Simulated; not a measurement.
# YNiC2 (P1): convergence with wavefunction cutoff

Aim: find how far wavefunction cutoff must go before the results for YNiC2 settle, at r2SCAN. This setting moves, with any that are tied to it; all else stays.

Program: an electronic-structure code. These are calculated values, not measurements. Logs are shortened: lines on timing, memory, paths and dates and some standing lists are left out, and cuts for length are marked.

## Step 1: The cell of the first run

The typed cell holds 4 atoms: a = 3.611 Å, b = 3.739 Å, c = 3.739 Å, α = 73.72°, β = 90.00°, γ = 90.00°.

The cell is a database's computed one.

The cell isn't the ideal one: atoms moved at random, drawn with an rms of 0.05 Å.

## Step 2: With wavefunction cutoff 400 eV

input.yaml reads:

```yaml
crystal:
  lattice:
    - [3.61051776, 0.0, 0.0]
    - [0.0, 2.24279581, 2.99123466]
    - [0.0, -2.24279581, 2.99123466]
  atoms:
    - { symbol: "Y", position: [-0.00448, 0.020574, 0.002254] }
    - { symbol: Ni, position: [0.493111, 0.610624, 0.618457], spin: 1.0 }
    - { symbol: C, position: [0.504332, 0.151621, 0.453186] }
    - { symbol: C, position: [0.505065, 0.458432, 0.143754] }
hamiltonian:
  xc: r2scan
  pseudopotentials: { kind: nc, accuracy: standard }
magnetization:
  spin_polarized: true
kpoints:
  mp_grid: { grid: [5, 6, 6] }
scf:
  occupations: { method: fermi_dirac, width: 0.1 }
output:
  forces: true
  stress: true
  eigenvalues: true
basis:
  ecutwfc: "400 eV"
```

Potentials or basis: PseudoDojo standard (PBE files).

Launch:

```
$ dft run input.yaml --threads 2 --pin off --max-ram 5632MiB --backend cpu --events-out ev --progress --plain --runs-dir out
```

Standard output:

```text
Warning: basis.ecutwfc = 400 eV is below the records' recommended 1333.357926 eV, and the density's cutoff is lower with it unless basis.ecutrho_ratio is high enough to keep the records' density cutoff: compare with a run at a higher cutoff
Warning: hamiltonian.xc reads the kinetic-energy density τ on the library's norm-conserving files, and those of Y, Ni, C were made for PBE. This build holds files of Y, Ni, C that were made for r²SCAN, which a deck under this functional can read where it names no table (hamiltonian.pseudopotentials.accuracy or source), types no xc_functional and has no exact exchange, max_exx_coeff or level of output.embedding that keeps them out. To compare such runs, type hamiltonian.pseudopotentials: {kind: paw, frozen_core: stored} on both or, where PAW refuses one, {kind: nc, accuracy: standard}
Warning: RAYON_NUM_THREADS=2 ignored (pool sized by the plan → 2); use --threads N
Engine: dft, aarch64-unknown-linux-gnu
Pseudopotentials: kind: nc
Pseudopotential: Y, nc, valence charge 11, recommended cutoff 979.609905 eV (normal), Y.nc.paw (PseudoDojo's, or run here from an input of PseudoDojo's; its table is named by hamiltonian.pseudopotentials.accuracy)
Pseudopotential: Ni, nc, valence charge 18, recommended cutoff 1333.357926 eV (normal), Ni.nc.paw (PseudoDojo's, or run here from an input of PseudoDojo's; its table is named by hamiltonian.pseudopotentials.accuracy)
Pseudopotential: C, nc, valence charge 4, recommended cutoff 1115.666836 eV (normal), C.nc.paw (PseudoDojo's, or run here from an input of PseudoDojo's; its table is named by hamiltonian.pseudopotentials.accuracy)
Functional definition: r2SCAN
  parameter k0 = 0.174
  parameter k1 = 0.065
  parameter a1 = 4.9479
  exchange = r2scan_x(k0 = k0, k1 = k1, a1 = a1)
  correlation = r2scan_c
Crystal: 4 atoms, lattice volume = 48.444 Å³
Basis set: ecut = 400 eV, 877 PW (Γ), exchange–correlation on 96×100×100 points (64 copies of the dense FFT grid, shifted against one another)
Bands: 23, of which v1, the nominal top of the filled ones, is band 19 counted from 1 (18 counted from 0)
Symmetry: 1 space group operations
Space group: P1 (ITA 1), of the structure as read, at distance tolerance 3.6e-5 Å
Magnetic group: BNS 1.1 (UNI 1), of the structure as read, at distance tolerance 3.6e-5 Å
k-points: 92 of 180 (time reversal used)
Non-local potential: Y, projectors of the file, l = 0: 2, l = 1: 2, l = 2: 2
Non-local potential: Ni, projectors of the file, l = 0: 2, l = 1: 2, l = 2: 2
Non-local potential: C, projectors of the file, l = 0: 2, l = 1: 2
Initial density: superposition of atomic densities (chi_scale 0.1, normalization cell, long waves kept (reshape's long-wave potential 0.00 eV rms))
[... 26 lines left out ...]
SCF iter  20: F=-5845.904761 eV  HF=-5845.904761 eV  |F-HF|=1.91e-11  |Δ(HF+E_count)|=  3.40e-10  Δρ=1.97e-7 (↑1.97e-7 ↓1.80e-7)  dr2=5.61e-11  dr2_τ=3.49e-12  dr2_m=1.00e-12  M=0.000 μB ∫|m|=0.000 μB  ethr=1.00e-12  ⟨swp⟩=2.2  Hψ=8329  notcnv=0
WARN: the starting moments were not kept: the SCF closed with an absolute magnetisation of 1.4e-6 μB, where they sum to 1 μB in size (1 site). That is at most 0.1 of that sum. Measured as dr2_m measures the in/out step, that magnetisation stands 3.1e-13 eV from none, at or under the dr2_threshold of 1.0e-7 eV: it is no larger than a step whose dr2_m would equal this threshold. The system may hold no moment; this SCF shows only that its start led to no more than that. To try another start: raise the starting moments (crystal.atoms[].spin, magnetization.per_species, magnetization.initial_magnetization, or on a non-collinear deck that types none of these the spinor_matrix: blocks that start its atoms; where the total moment is fixed, keep their sum and leave initial_magnetization as it is; typed ones take the place of any that the run laid by itself, positive ones on a crystal's lanthanoids without a Hubbard term where scf.initial_density.shell_occupations: [] is typed) or, if the notice of its spin-set hold's release reads "site moments contracting" or "site moments show no strong build", lengthen the hold (scf.mixing.spin_hold: { on: { confirm: 4 } }). Each may lead to a state that holds a moment. A second SCF, from the converged charge density, with the starting moments and any scf.initial_density.shell_occupations laid on it anew, would have followed, and was not run: the deck does not ask for one (magnetization.retry_lost_moments is false, the default). To let it run, set magnetization.retry_lost_moments: true and run the deck again, where that key's refused combinations let it; where memory then withholds it, that run's warning says so.
SCF 1 converged in 20 iterations: F = -5845.904761 eV  dr2 = 5.61e-11
this state was not tested for a lower state beside it, because the mixer in use, unlike msr1, does not test its closes by its own steps (another_mixer; see scf.mixing.algorithm and scf.lower_state_search)
SCF converged after 20 iterations
Magnetization: 0.0000 μB (18.5000 up, 18.5000 down)
Absolute magnetization: 0.0000 μB (∫|ρ↑−ρ↓|)
Spin contamination: 0.0000 ħ² per cell (⟨S²⟩ above its minimum at these occupations)
Per-site moments (μB) at R_I (Å): [(5.298258077206555e-8, 1.0581876296959112), (-1.5434313083576158e-7, 0.7778885906709806), (8.846499505425586e-8, 0.5701294451635246), (1.6133658125401494e-7, 0.5701294451635246)]
Free energy (F): -5845.904761 eV
Harris-Foulkes:  -5845.904761 eV  (|F-HF|=1.91e-11)
Internal energy: -5845.869773 eV  (E = F + TS)
E sigma→0 (E₀):  -5845.887267 eV
Entropy (-TS):   -0.034988 eV (-8.747 meV/atom)
Fermi energy:    15.006953 eV
--- Per-component energies (eV) ---
  E_band       = -584.826933
  E_kinetic    = 2248.313570
  E_local      = -4911.738909  (includes V_loc(G=0)·N_el)
  E_nonlocal   = -312.734371
  E_hartree    = 1651.174990
  E_xc         = -899.333989
  E_vxc        = -977.806205  (∫ρ·V_xc dr)
  E_vtau       = 66.788874  (kinetic-family band-sum trace: ∫τ·v_τ [+ j·A + Jᵃ·Aᵃ] dr)
  E_ewald      = -3621.551064
  E_smearing   = -0.034988  (= −TS)
  E_closure    = -0.000000  (closes the sum)
  Σ components = -5845.904761   (vs F -5845.904761, Δ=0.00e0)
--- Forces (eV/Å), atoms counted from 1 ---
  atom   1  Y      0.18581201    -0.06259848    -0.62512589
  atom   2  Ni     0.25669068     0.59637606    -0.29412348
  atom   3  C     -0.20329833    -0.77930416     0.13846301
  atom   4  C     -0.23902784     0.24342633     0.78040968
  max |Σ_I F_I| component: 2.10e-3 eV/Å
--- Stress (GPa, compression-positive) ---
        2.207833      -0.197315      -0.468739
       -0.197315     -11.911277      -0.132117
       -0.468739      -0.132117     -11.699188
  P = ⅓ Tr σ = -7.1342 GPa (-71.342 kbar)
--- Band table (eV; the first three rows and the last of 184) ---
  k-point 0 ↑: bands = ["-126.1238", "-67.7779", "-67.5613", "-67.3394", "-29.4930", "-8.6408", "-8.5209", "-8.5181", "-2.8425", "5.0277", "6.9539", "8.3687", "10.3297", "10.9106", "11.0840", "11.3390", "12.6022", "13.5290", "15.7399", "15.8656", "17.0546", "18.5191", "18.9287"]
  k-point 1 ↑: bands = ["-126.1250", "-67.9717", "-67.6896", "-67.4377", "-29.4969", "-8.6389", "-8.6150", "-8.5200", "-2.6531", "4.5958", "7.0058", "8.8565", "9.8960", "10.9533", "11.0742", "11.5816", "11.6860", "13.1731", "15.6262", "16.4678", "16.9010", "18.5924", "18.9428"]
  k-point 2 ↑: bands = ["-126.1251", "-68.0037", "-67.6531", "-67.0546", "-29.4854", "-8.7861", "-8.6080", "-8.5173", "-2.2441", "3.9238", "7.3595", "9.2263", "9.5090", "10.4767", "11.1411", "11.2277", "12.3773", "12.9224", "15.6008", "16.5831", "17.3813", "18.6598", "19.1380"]
  k-point 91 ↓: bands = ["-126.1240", "-67.9110", "-67.6309", "-67.1076", "-29.4639", "-9.0791", "-8.5359", "-8.5104", "-2.1448", "5.2574", "6.6909", "8.2050", "8.7978", "10.9438", "11.4186", "11.6892", "12.0070", "12.8213", "14.9250", "16.2475", "16.6606", "18.6412", "20.1963"]
```

It took 29 s on 2 threads of Arm Neoverse V2, shared host; peak memory 0.42 GiB.

Results:

| Quantity | Value |
| --- | --- |
| Free energy | -5845.9048 eV |
| Pressure | -7.1 GPa |
| Largest force | 0.852 eV/Å |
| Band gap on the k mesh | none (metal or under the smearing width) |
| Net moment | 0.00 μB per cell |
| Absolute moment | 0.00 μB per cell |

## Step 3: With wavefunction cutoff 500 eV

input.yaml, as its differences from that of step 2:

```diff
@@ -24,2 +24,2 @@
 basis:
-  ecutwfc: "400 eV"
+  ecutwfc: "500 eV"
```

Potentials or basis: PseudoDojo standard (PBE files).

Launch:

```
$ dft run input.yaml --threads 2 --pin off --max-ram 5632MiB --backend cpu --events-out ev --progress --plain --runs-dir out
```

Run time: 49 s. Hardware: 2 threads of Arm Neoverse V2, shared host; peak memory 0.49 GiB.

What came out:

| Property | Result |
| --- | --- |
| Free energy | -5943.1707 eV |
| Pressure | -7.0 GPa |
| Largest force | 1.039 eV/Å |
| Band gap on the k mesh | none (metal or under the smearing width) |
| Net moment | 0.00 μB per cell |
| Absolute moment | 0.00 μB per cell |

## Step 4: With wavefunction cutoff 600 eV

input.yaml, as its differences from that of step 3:

```diff
@@ -24,2 +24,2 @@
 basis:
-  ecutwfc: "500 eV"
+  ecutwfc: "600 eV"
```

Launch:

```
$ dft run input.yaml --threads 2 --pin off --max-ram 5632MiB --backend cpu --events-out ev --progress --plain --runs-dir out
```

Wall time 59 s (2 threads of Arm Neoverse V2, shared host); peak memory 0.54 GiB.

What came out:

| Item | Value |
| --- | --- |
| Free energy | -5995.8471 eV |
| Pressure | -5.6 GPa |
| Largest force | 0.522 eV/Å |
| Band gap on the k mesh | none (metal or under the smearing width) |
| Net moment | 0.00 μB per cell |
| Absolute moment | 0.00 μB per cell |

## Step 5: With wavefunction cutoff 700 eV

input.yaml, as its differences from that of step 4:

```diff
@@ -24,2 +24,2 @@
 basis:
-  ecutwfc: "600 eV"
+  ecutwfc: "700 eV"
```

Launch:

```
$ dft run input.yaml --threads 2 --pin off --max-ram 5632MiB --backend cpu --events-out ev --progress --plain --runs-dir out
```

Wall time 74 s (2 threads of Arm Neoverse V2, shared host); peak memory 0.65 GiB.

What came out:

| Item | Value |
| --- | --- |
| Free energy | -6022.3030 eV |
| Pressure | -0.6 GPa |
| Largest force | 0.800 eV/Å |
| Band gap on the k mesh | none (metal or under the smearing width) |
| Net moment | 0.00 μB per cell |
| Absolute moment | 0.00 μB per cell |

## Step 6: With wavefunction cutoff 850 eV

input.yaml, as its differences from that of step 5:

```diff
@@ -24,2 +24,2 @@
 basis:
-  ecutwfc: "700 eV"
+  ecutwfc: "850 eV"
```

Potentials or basis: PseudoDojo standard (PBE files).

Launch:

```
$ dft run input.yaml --threads 2 --pin off --max-ram 5632MiB --backend cpu --events-out ev --progress --plain --runs-dir out
```

Wall time 1.7 min (2 threads of Arm Neoverse V2, shared host); peak memory 0.65 GiB.

Results (log left out):

| Quantity | Value |
| --- | --- |
| Free energy | -6036.9259 eV |
| Pressure | -0.6 GPa |
| Largest force | 0.775 eV/Å |
| Band gap on the k mesh | none (metal or under the smearing width) |
| Net moment | 0.00 μB per cell |
| Absolute moment | 0.00 μB per cell |

## Step 7: With wavefunction cutoff 1000 eV

input.yaml, as its differences from that of step 6:

```diff
@@ -24,2 +24,2 @@
 basis:
-  ecutwfc: "850 eV"
+  ecutwfc: "1000 eV"
```

Launch:

```
$ dft run input.yaml --threads 2 --pin off --max-ram 5632MiB --backend cpu --events-out ev --progress --plain --runs-dir out
```

It took 2.2 min on 2 threads of Arm Neoverse V2, shared host; peak memory 0.78 GiB.

It converged, with:

```yaml
Free_energy: -6040.1088 eV
Pressure: -0.3 GPa
Largest_force: 0.766 eV/Å
Band_gap_on_the_k_mesh: none (metal or under the smearing width)
Net_moment: 0.00 μB per cell
Absolute_moment: 0.00 μB per cell
```

## Step 8: With wavefunction cutoff 1200 eV

input.yaml, as its differences from that of step 7:

```diff
@@ -24,2 +24,2 @@
 basis:
-  ecutwfc: "1000 eV"
+  ecutwfc: "1200 eV"
```

Launch:

```
$ dft run input.yaml --threads 2 --pin off --max-ram 5632MiB --backend cpu --events-out ev --progress --plain --runs-dir out
```

Run time: 2.7 min. Hardware: 2 threads of Arm Neoverse V2, shared host; peak memory 0.98 GiB.

Results (log left out):

```
Free energy            : -6040.5782 eV
Pressure               : -0.2 GPa
Largest force          : 0.770 eV/Å
Band gap on the k mesh : none (metal or under the smearing width)
Net moment             : 0.00 μB per cell
Absolute moment        : 0.00 μB per cell
```

## Step 9: With wavefunction cutoff 1400 eV

input.yaml, as its differences from that of step 8:

```diff
@@ -24,2 +24,2 @@
 basis:
-  ecutwfc: "1200 eV"
+  ecutwfc: "1400 eV"
```

Potentials or basis: PseudoDojo standard (PBE files).

Launch:

```
$ dft run input.yaml --threads 2 --pin off --max-ram 5632MiB --backend cpu --events-out ev --progress --plain --runs-dir out
```

Wall time 3 min (2 threads of Arm Neoverse V2, shared host); peak memory 1.2 GiB.

Results (log left out):

```yaml
Free_energy: -6040.5895 eV
Pressure: -0.2 GPa
Largest_force: 0.770 eV/Å
Band_gap_on_the_k_mesh: none (metal or under the smearing width)
Net_moment: 0.00 μB per cell
Absolute_moment: 0.00 μB per cell
```

## Step 10: With wavefunction cutoff 1700 eV

input.yaml, as its differences from that of step 9:

```diff
@@ -24,2 +24,2 @@
 basis:
-  ecutwfc: "1400 eV"
+  ecutwfc: "1700 eV"
```

Launch:

```
$ dft run input.yaml --threads 2 --pin off --max-ram 5632MiB --backend cpu --events-out ev --progress --plain --runs-dir out
```

Run time: 4.4 min. Hardware: 2 threads of Arm Neoverse V2, shared host; peak memory 1.5 GiB.

It converged, with:

* Free energy: -6040.5900 eV
* Pressure: -0.2 GPa
* Largest force: 0.770 eV/Å
* Band gap on the k mesh: none (metal or under the smearing width)
* Net moment: 0.00 μB per cell
* Absolute moment: 0.00 μB per cell

## Step 11: Result

```tsv
wavefunction cutoff	energy less the tightest run, at zero smearing (meV/atom)	pressure (GPa)	largest force (eV/Å)	SCF cycles	CPU time (s)	peak memory (GiB)
400 eV	48670.53	-7.13	0.852	20	57	0.42
500 eV	24354.86	-6.95	1.039	20	97	0.49
600 eV	11185.65	-5.60	0.522	21	120	0.54
700 eV	4571.57	-0.60	0.800	21	150	0.65
850 eV	916.05	-0.60	0.775	21	210	0.65
1000 eV	120.30	-0.32	0.766	21	260	0.78
1200 eV	2.96	-0.21	0.770	20	320	0.98
1400 eV	0.13	-0.20	0.770	20	350	1.2
1700 eV	0.00	-0.20	0.770	21	520	1.5
```

Against the tightest run, the energy stays within 1 meV/atom from 1400 eV on; the pressure stays within 0.1 GPa from 1200 eV on; the largest force stays within 0.005 eV/Å from 1000 eV on. The tightest run that finished is the yardstick and may itself not be fully converged.

Caveats: the meta-GGA runs on potentials made for a GGA; the magnetic or orbital state may not be the lowest; the potentials were made for another functional, which shifts forces and pressure; the starting moments weren't kept.
